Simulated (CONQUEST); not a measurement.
## YN under changes of volume

One of the cells (14.500 Å³/atom); the others are scaled copies at fixed shape and fractional positions:

```
Y N
1.0
     3.44856    0.00000    0.00000
     0.00000    3.44856    0.00000
     0.00000    0.00000    4.87700
Y N
2 2
Direct
  0.00000 0.00000 0.00000
  0.50000 0.50000 0.50000
  0.00000 0.00000 0.50000
  0.50000 0.50000 0.00000
```

- Program: CONQUEST 1.3
- Functional: PBE
- Potentials or basis: PseudoDojo NC PBE, DZP, grid of 36 × 36 × 60 points
- k mesh: 8 × 8 × 6
- Occupations: fermi-dirac, width 0.05 eV
- Spin: no spin polarisation

```csv
volume (Å³/atom),energy over the lowest point (meV/atom),pressure (GPa)
13.630,?,?
13.920,31.63,11.5
14.210,14.64,7.4
14.500,3.77,4.2
14.790,0.00,0.2
15.080,2.35,-2.7
```

Problem. What does the run at 13.630 Å³/atom give?

Solution. Energy over the lowest point 56.46 meV/atom; pressure 15.8 GPa.

Worked out: A Birch-Murnaghan fit of order 3 (a polynomial in V^(-2/3)) to the other rows has its minimum at 14.82 Å³/atom with B0 = V·E''(V) = 185 GPa (rough, since the energies scatter). It gives 55.16 meV/atom at 13.630 Å³/atom, against the run's 56.46, and -dE/dV = 14.7 GPa, against 15.8.

Energies are extrapolated to zero smearing.

Caveats: the basis of atomic orbitals isn't converged, which shifts pressures, moduli and gaps; the run breaks the cell's symmetry a little.

Time and hardware: 6 timed runs behind this (PBE equation of state) took 2.9 to 3 min of wall time each (median 3 min), on one thread of Intel Xeon 6975P-C (Granite Rapids). Launch command: `Conquest`. The hosts were shared with other jobs, which can slow a run.
